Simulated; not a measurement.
input.yaml

```yaml
crystal:
  lattice:
    - [2.8399725707, 0.0, 0.0]
    - [-1.4199862853, 2.4594883922, 0.0]
    - [0.0, 0.0, 3.6818274083]
  atoms:
    - { symbol: W, position: [0.66666667, 0.33333333, 0.4972352694] }
    - { symbol: "N", position: [0.0, 0.0, 0.8105223905] }
    - { symbol: "N", position: [0.0, 0.0, 0.1922423401] }
basis:
  ecutwfc: 420
kpoints:
  mp_grid: { grid: [12, 12, 8] }
hamiltonian:
  xc: pbe
scf:
  occupations: { method: gaussian, width: 0.02 }
output:
  forces: true
  stress: true
  eigenvalues: true
  populations: true
```

Launched with
```bash
dft run input.yaml --threads 1 --pin off --max-ram 1331MiB --backend cpu --events-out ev --progress --plain --runs-dir out
```

The calculation used DFT PBE, scalar-relativistic, plane waves, PAW.

From the run's log, abridged:

```
Pseudopotentials: kind: paw
Pseudopotential: W, paw, valence charge 14, recommended cutoff 420 eV (normal)
Pseudopotential: N, paw, valence charge 5, recommended cutoff 420 eV (normal)
Functional definition: PBE
Crystal: 3 atoms, lattice volume = 25.717 Å³
Basis set: ecut = 420 eV, 493 PW (Γ), exchange–correlation on 40×40×50 points (8 copies of the dense FFT grid, shifted against one another)
Bands: 16, of which v1, the nominal top of the filled ones, is band 12 counted from 1 (11 counted from 0)
Symmetry: 6 space group operations
Space group: P3m1 (ITA 156), of the structure as read, at distance tolerance 3.0e-5 Å
k-points: 131 of 1152 (time reversal used)
Initial density: superposition of atomic densities (neutral atoms: chi_scale 0, normalization atom), corrected by the library's trained network
Initial wavefunctions: pseudopotential atomic-orbital guess
Functional: x = pbe(κ = 0.804, μ = 0.21951497), c = pbe(β = 0.06672455)
SCF iter   1: F=—  HF=-11152.898542 eV  |F-HF|=—  |Δ(HF+E_count)|=         —  Δρ=1.39e-2  dr2=1.95e-2  ethr=1.77e-3  ⟨swp⟩=6.1  Hψ=11308  notcnv=0
SCF iter   2: F=—  HF=-11152.898276 eV  |F-HF|=—  |Δ(HF+E_count)|=   2.66e-4  Δρ=6.59e-3  dr2=3.68e-3  ethr=8.14e-5  ⟨swp⟩=2.0  Hψ=3698  notcnv=0
SCF iter   3: F=—  HF=-11152.899038 eV  |F-HF|=—  |Δ(HF+E_count)|=   7.62e-4  Δρ=5.84e-4  dr2=3.05e-5  ethr=1.53e-5  ⟨swp⟩=3.0  Hψ=4058  notcnv=0
SCF iter   4: F=—  HF=-11152.899008 eV  |F-HF|=—  |Δ(HF+E_count)|=   2.97e-5  Δρ=9.60e-5  dr2=8.91e-7  ethr=1.27e-7  ⟨swp⟩=2.8  Hψ=3568  notcnv=0
SCF iter   5: F=-11152.899009 eV  HF=-11152.899009 eV  |F-HF|=1.92e-9  |Δ(HF+E_count)|=   3.98e-7  Δρ=2.23e-5  dr2=6.04e-8  ethr=3.71e-9  ⟨swp⟩=2.0  Hψ=3391  notcnv=0
SCF iter   6: F=-11152.899009 eV  HF=-11152.899009 eV  |F-HF|=7.77e-10  |Δ(HF+E_count)|=   1.68e-8  Δρ=4.13e-6  dr2=1.50e-9  ethr=2.52e-10  ⟨swp⟩=3.0  Hψ=8298  notcnv=0
SCF 1 converged in 6 iterations: F = -11152.899009 eV  dr2 = 1.50e-9
SCF converged after 6 iterations
Free energy (F): -11152.899009 eV
Harris-Foulkes:  -11152.899009 eV  (|F-HF|=7.77e-10)
Internal energy: -11152.899009 eV  (E = F + TS)
E sigma→0 (E₀):  -11152.899009 eV
Fermi energy:    20.651491 eV
--- Per-component energies (eV) ---
  E_band       = -33.878540
  E_kinetic    = 730.892972
  E_local      = -981.234847  (includes V_loc(G=0)·N_el)
  E_nonlocal   = 91.937217
  E_hartree    = 343.490353
  E_xc         = -391.601031
  E_vxc        = -397.558442  (∫ρ·V_xc dr)
  E_paw        = -8818.488056  (= ΣΔE_a)
  E_vpaw       = -164.895777  (= ΣTr[D̂ρ^β])
  E_aug_tail   = 0.000116  (compensation charges beyond the density's cutoff)
  E_ewald      = -2127.895733
  E_smearing   =  0.000000  (= −TS)
--- Forces (eV/Å), atoms counted from 1 ---
  atom   1  W      0.00000000     0.00000000     0.99881889
  atom   2  N      0.00000000     0.00000000     2.20255877
  atom   3  N      0.00000000     0.00000000    -3.20139215
--- Stress (GPa, compression-positive) ---
       53.119426       0.000000       0.000000
        0.000000      53.119426       0.000000
        0.000000       0.000000      82.343375
  P = ⅓ Tr σ = 62.8607 GPa (628.607 kbar)
--- Band table (eV; the first three rows and the last of 131) ---
  k-point 0: bands = ["-54.2433", "-18.6369", "-18.3050", "-18.3050", "-1.4072", "7.9817", "8.3697", "13.1305", "13.1305", "17.5522", "17.5522", "19.3825", "22.2906", "22.2906", "23.7800", "25.0449"]
  k-point 1: bands = ["-54.2432", "-18.6494", "-18.3045", "-18.3045", "-1.2496", "6.4691", "9.9877", "13.2304", "13.2304", "17.1879", "17.1879", "19.2916", "22.6054", "22.6054", "23.8512", "25.0068"]
  k-point 2: bands = ["-54.2428", "-18.6792", "-18.3032", "-18.3032", "-0.8109", "4.9446", "11.8392", "13.5268", "13.5268", "16.3883", "16.3883", "18.8532", "23.0525", "23.0525", "24.1484", "25.1480"]
  k-point 130: bands = ["-54.1422", "-19.2193", "-19.0221", "-18.4180", "0.2831", "5.9063", "10.3198", "12.7060", "13.7901", "16.0810", "16.2636", "20.0727", "22.1221", "22.4654", "25.9370", "26.8715"]
--- Löwdin populations: 3 sites ---
  site symbol q [e]
     0      W     13.0851
     1      N      5.4006
     2      N      5.3994
  spilling = 0.004785 (of n_electrons = 24.000000)
```

Self-consistency was reached.

Spin–orbit coupling is left out, which can shift energies with elements as heavy as these.

The PBE single point behind this (3 atoms in its input) took 12 s of wall time on one thread (processor not recorded). The program was a development build.
